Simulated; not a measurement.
Al2Zn under pressure: fit and missing row

Al2Zn, P-3m1, a = 2.821 Å, c = 7.022 Å. The structure is a Materials Project entry; whether it is the stable form wasn't checked. The program: PBE, PAW, 420 eV, Γ-centred 18×18×6 mesh on 3 atoms, Gaussian smearing 0.10 eV; no spin polarisation. Cell and atoms are relaxed at each pressure, and no other structure is tried, so the rows at high pressure may lie past a change of phase.

```
V (Å³/atom) P (GPa)
          ?    40.00
     13.531    19.99
     14.536    10.01
     15.223     4.98
     15.729     2.00
     16.133    -0.02
     16.595    -2.00
```

Question: Take V0 = 16.133 Å³/atom, count pressures from its P0 = -0.02 GPa, fit the third-order Birch–Murnaghan form to the other rows, and predict the missing volume.

Answer: With the Eulerian strain f = ½[(V0/V)^(2/3) − 1] and y = (P − P0)/[3f(1 + 2f)^(5/2)], the form is the line y = B0 + 1.5 B0 (B0′ − 4) f. Rows (f, y): 0.06220, 80.0; 0.03598, 78.1; 0.01973, 76.7; 0.00853, 75.7; -0.00932, 74.2. Means f = 0.02342, y = 76.940; Σ(Δf)² = 0.002969, ΣΔfΔy = 0.2423; the slope is their ratio. y = 75.03 + 81.61 f GPa, so B0 = 75.0 GPa and B0′ = 4 + 2 × (81.61)/(3 × 75.03) = 4.73. P = 40.00 GPa is met at f = 0.10109 (y = 83.28), so V = V0 (1 + 2f)^(−3/2) = 12.239 Å³/atom. The run gave 12.207 Å³/atom, so the fit is 0.032 Å³/atom too high, 0.73 % of the span of the series, against an rms of 0.001 Å³/atom on the fitted rows. The row lies outside the fitted range. The points of y bend away from a line: a fourth-order term fitted to them gives P = 40.31 GPa at this row's volume (the line 40.64, the run 40.00). Also, this row ran on the mesh 18×18×8, its neighbour on 18×18×6, which can shift it a little.

The mesh isn't the same in all rows (18×18×6, 18×18×8).

Cost: 7 of the runs behind this (inputs of 3 atoms) needed 33 to 78 s of wall time each (median 40 s), on one thread (processor not recorded). For example: PBE cell relaxation, 78 s. The program was a development build.
